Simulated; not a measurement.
The following input was run with an electronic-structure code.

```yaml
crystal:
  lattice:
    - [0.0, 3.2722273355, 3.2722273355]
    - [3.2722273355, 0.0, 3.2722273355]
    - [3.2722273355, 3.2722273355, 0.0]
  atoms:
    - { symbol: Li, position: [0.5, 0.5, 0.5] }
    - { symbol: Li, position: [0.25, 0.25, 0.25] }
    - { symbol: Li, position: [0.75, 0.75, 0.75] }
    - { symbol: Sb, position: [0.0, 0.0, 0.0] }
basis:
  ecutwfc: 500
kpoints:
  mp_grid: { grid: [8, 8, 8] }
hamiltonian:
  xc: r2scan
scf:
  occupations: { method: gaussian, width: 0.02 }
  n_extra_bands: 16
output:
  forces: false
  stress: false
  eigenvalues: true
  optics: { e_range: [0, 14], sigma: 0.1, nscf_kmesh: { grid: [12, 12, 12] } }
checkpoint:
  read: start.run
  write: ck
  compress: false
  write_wavefunctions: false
  write_every: 100000
```

Run as
```bash
dft run input.yaml --threads 1 --pin off --max-ram 2560MiB --backend cpu --events-out ev --progress --plain --runs-dir out
```

Computed with DFT r2SCAN, scalar-relativistic, plane waves, PAW.

Part of what the program printed, abridged (iterations and final results):

```
SCF iter   1: F=—  HF=-7117.453931 eV  |F-HF|=—  |Δ(HF+E_count)|=         —  Δρ=5.88e-6  dr2=2.69e-8  dr2_τ=6.25e-10  ethr=7.96e-7  ⟨swp⟩=3.2  Hψ=5939  notcnv=0
SCF iter   2: F=—  HF=-7117.453930 eV  |F-HF|=—  |Δ(HF+E_count)|=   1.10e-6  Δρ=2.79e-6  dr2=6.57e-9  dr2_τ=1.27e-10  ethr=1.12e-10  ⟨swp⟩=2.9  Hψ=1202  notcnv=0
SCF iter   3: F=—  HF=-7117.453930 eV  |F-HF|=—  |Δ(HF+E_count)|=   1.02e-8  Δρ=6.23e-7  dr2=4.39e-10  dr2_τ=5.41e-11  ethr=2.74e-11  ⟨swp⟩=2.0  Hψ=928  notcnv=0
SCF iter   4: F=—  HF=-7117.453930 eV  |F-HF|=—  |Δ(HF+E_count)|=  5.55e-11  Δρ=2.69e-7  dr2=3.08e-11  dr2_τ=1.68e-12  ethr=1.83e-12  ⟨swp⟩=2.9  Hψ=1075  notcnv=0
SCF iter   5: F=-7117.453930 eV  HF=-7117.453930 eV  |F-HF|=6.37e-12  |Δ(HF+E_count)|=  7.82e-11  Δρ=5.80e-8  dr2=1.63e-12  dr2_τ=3.63e-14  ethr=1.00e-12  ⟨swp⟩=4.0  Hψ=2132  notcnv=0
SCF 1 converged in 5 iterations: F = -7117.453930 eV  dr2 = 1.63e-12
SCF converged after 5 iterations
Free energy (F): -7117.453930 eV
Harris-Foulkes:  -7117.453930 eV  (|F-HF|=6.37e-12)
Internal energy: -7117.453930 eV  (E = F + TS)
E sigma→0 (E₀):  -7117.453930 eV
Fermi energy:    6.006235 eV
--- Per-component energies (eV) ---
  E_band       = -471.327472
  E_kinetic    = 273.911326
  E_local      = -2160.203857  (includes V_loc(G=0)·N_el)
  E_nonlocal   = 264.546100
  E_hartree    = 924.038607
  E_xc         = -159.526049
  E_vxc        = -148.500314  (∫ρ·V_xc dr)
  E_paw        = -4669.597879  (= ΣΔE_a)
  E_vpaw       = -558.710153  (= ΣTr[D̂ρ^β])
  E_aug_tail   = -0.000304  (compensation charges beyond the density's cutoff)
  E_vtau       = 9.552535  (kinetic-family band-sum trace: ∫τ·v_τ [+ j·A + Jᵃ·Aᵃ] dr)
  E_ewald      = -1591.127911
  E_core_change = 0.506037  (= ΣΔE_core)
  E_smearing   =  0.000000  (= −TS)
--- Band table (eV; the first three rows and the last of 29) ---
  k-point 0: bands = ["-43.0899", "-42.0927", "-42.0836", "-23.0186", "-23.0186", "-23.0186", "-23.0060", "-23.0060", "-4.2183", "5.4530", "5.4530", "5.4530", "8.4597", "8.8686", "8.8686", "8.8686", "11.2468", "11.2468", "11.2468", "13.0354", "13.0354", "15.4861", "20.6079", "22.3555", "22.3555", "22.3555", "25.7717", "25.7717"]
  k-point 1: bands = ["-43.0898", "-42.0923", "-42.0839", "-23.0184", "-23.0184", "-23.0184", "-23.0059", "-23.0059", "-4.1296", "4.4762", "5.3121", "5.3121", "8.5794", "9.1255", "9.1255", "9.8304", "10.5900", "10.5900", "11.5238", "14.2426", "14.2426", "15.6585", "20.6089", "21.2916", "21.5980", "21.5980", "24.3235", "24.3235"]
  k-point 2: bands = ["-43.0897", "-42.0914", "-42.0849", "-23.0178", "-23.0178", "-23.0177", "-23.0059", "-23.0059", "-3.8910", "3.0187", "5.0495", "5.0495", "8.4835", "8.9042", "8.9042", "10.9226", "10.9226", "11.2638", "12.6351", "16.2987", "16.3860", "16.3860", "19.2845", "19.2845", "19.3261", "20.8179", "24.2845", "24.2845"]
  k-point 28: bands = ["-43.0894", "-42.0882", "-42.0882", "-23.0168", "-23.0168", "-23.0152", "-23.0064", "-23.0052", "-3.1602", "2.5213", "2.5213", "2.9252", "8.9100", "9.2583", "11.0354", "11.0354", "14.1154", "14.1154", "15.3746", "16.2777", "16.4645", "18.5359", "18.5359", "18.6564", "21.4606", "22.0554", "22.0554", "22.2277"]
```

The run converged.

Time: 73 s on 1 thread of Arm Neoverse V1, on a shared host, peak memory 0.91 GiB.

The run starts from the saved density of an earlier one, so iterations and time are fewer than from atoms.